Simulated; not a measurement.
All cells below were computed with PBE (plane-wave PAW, no spin polarisation, atoms fixed as given).

Task: Rank them by pressure, from most stretched to most compressed.
A.
Hf (420 eV, 12×12×7 mesh on the cell that ran, as a rule the primitive one, fermi-dirac 0.1 eV)
```cif
data_structure
_symmetry_space_group_name_H-M 'P6_3/mmc'
_symmetry_Int_Tables_number 194
_cell_length_a 3.2328
_cell_length_b 3.2328
_cell_length_c 5.1086
_cell_angle_alpha 90.000
_cell_angle_beta 90.000
_cell_angle_gamma 120.000
_cell_volume 46.24
loop_
_atom_site_label
_atom_site_type_symbol
_atom_site_symmetry_multiplicity
_atom_site_Wyckoff_symbol
_atom_site_fract_x
_atom_site_fract_y
_atom_site_fract_z
_atom_site_occupancy
Hf1 Hf 2 d 0.33333 0.66667 0.75000 1
```
B.
CdF2 (420 eV, 8×8×8 mesh on the cell that ran, as a rule the primitive one, gaussian 0.0233 eV)
Space group Fm-3m (No. 225). a = 5.394 Å, b = 5.394 Å, c = 5.394 Å, α = 90.00°, β = 90.00°, γ = 90.00°
```csv
atom,site,symmetry,x,y,z
Cd,4a,m-3m,0.0000,0.0000,0.0000
F,8c,-43m,0.2500,0.7500,0.7500
```
C.
LiPN2 (420 eV, 7×7×7 mesh on the cell that ran, as a rule the primitive one, fermi-dirac 0.1 eV)
```cif
data_structure
_symmetry_space_group_name_H-M 'I-42d'
_symmetry_Int_Tables_number 122
_cell_length_a 4.5504
_cell_length_b 4.5504
_cell_length_c 7.0798
_cell_angle_alpha 90.000
_cell_angle_beta 90.000
_cell_angle_gamma 90.000
_cell_volume 146.60
loop_
_atom_site_label
_atom_site_type_symbol
_atom_site_symmetry_multiplicity
_atom_site_Wyckoff_symbol
_atom_site_fract_x
_atom_site_fract_y
_atom_site_fract_z
_atom_site_occupancy
N1 N 8 d 0.66990 0.75000 0.62500 1
P1 P 4 a 0.00000 0.00000 0.00000 1
Li1 Li 4 b 0.50000 0.50000 0.00000 1
```

Result: A (-2.5 GPa), B (5.0 GPa), C (7.3 GPa).

Origins: LiPN2, a database entry at a rescaled volume; Hf, a database entry at a rescaled volume; CdF2, a database entry at a rescaled volume.

Timing: 3 timed runs behind this (inputs of 2 to 8 atoms) took 16 to 86 s of wall time each, on one thread (processor not recorded). The program was a development build.
